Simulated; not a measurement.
## K2PtC2: stationary points along a deformation path

Computed with an electronic-structure code, DFT PBE, scalar-relativistic, plane waves, PAW. Settings: plane waves to 420 eV, k-mesh 9×9×6 (Γ-centred), Gaussian smearing 0.05 eV. Spin–orbit coupling is left out, which matters for the heavy elements here. No spin polarisation. Energies are free energies at this smearing, counted from the undisturbed cell; pressure is positive in compression.

The undisturbed cell (as given, not relaxed at this level; it stands at 1.5 GPa, and it needn't be the usual structure):

```
K Pt C
1.0
     5.13834    0.00000    0.00000
    -2.56917    4.44993    0.00000
     0.00000    0.00000    5.19454
K Pt C
2 1 2
Direct
  0.33333 0.66667 0.77824
  0.66667 0.33333 0.22176
  0.00000 0.00000 0.50000
  0.00000 0.00000 0.87789
  0.00000 0.00000 0.12211
```

At fixed volume and fractional coordinates, lengths along (0.000, 0.000, 1.000) are scaled against those across it; ρ is that ratio over its starting value. V = 23.755 Å³/atom. Δσ is the stress along the axis less the mean stress across it (compression positive).

```csv
ρ,ΔE (meV/atom),Δσ (GPa),space group
0.800,996.6,99.49,P-3m1
0.850,502.0,66.34,P-3m1
0.920,128.3,30.65,P-3m1
0.960,33.3,14.91,P-3m1
1.000,0.0,1.91,P-3m1
1.050,23.4,-11.17,P-3m1
1.100,98.9,-21.35,P-3m1
1.200,346.4,-35.13,P-3m1
1.300,657.2,-42.69,P-3m1
```

**Question.** How does the stress give the slope of the energy, and where is the energy stationary?

**Answer.** Along the path d ln(length) is 2/3 d ln ρ on the axis and −1/3 d ln ρ across it, so dE/d ln ρ = −(2/3) V Δσ: the energy falls with ρ where Δσ is positive. Δσ vanishes or changes sign between ρ = 1.000 and 1.050, a minimum (near 1.01 by linear interpolation). Pairs of stationary points between two samples would go unseen, and could change a minimum read from distant neighbours into a maximum.

**Question.** Integrate that slope from ρ = 1 to 0.850 by the trapezoid rule.

**Answer.** With V/N in Å³ and 1 eV/Å³ = 160.2 GPa the slopes at ρ = 1.000, 0.960, 0.920, 0.850 are -189, -1474, -3029, -6558 meV/atom per unit of ln ρ. The steps add 33.9 + 95.8 + 379.3 = 509.1 meV/atom, against 502.0 from the energies; the trapezoid rule misses the curvature of the slope within each step.

Forces appear on the atoms along this scan, and letting them relax would lower the energy and soften the response. The gap closes along the scan, which can put kinks into the curve.

Cost: 9 of the runs behind this (PBE single point; inputs of 5 atoms) took 7.7 to 11 s of wall time each (median 8.7 s), on one thread (processor not recorded). The program was a development build.
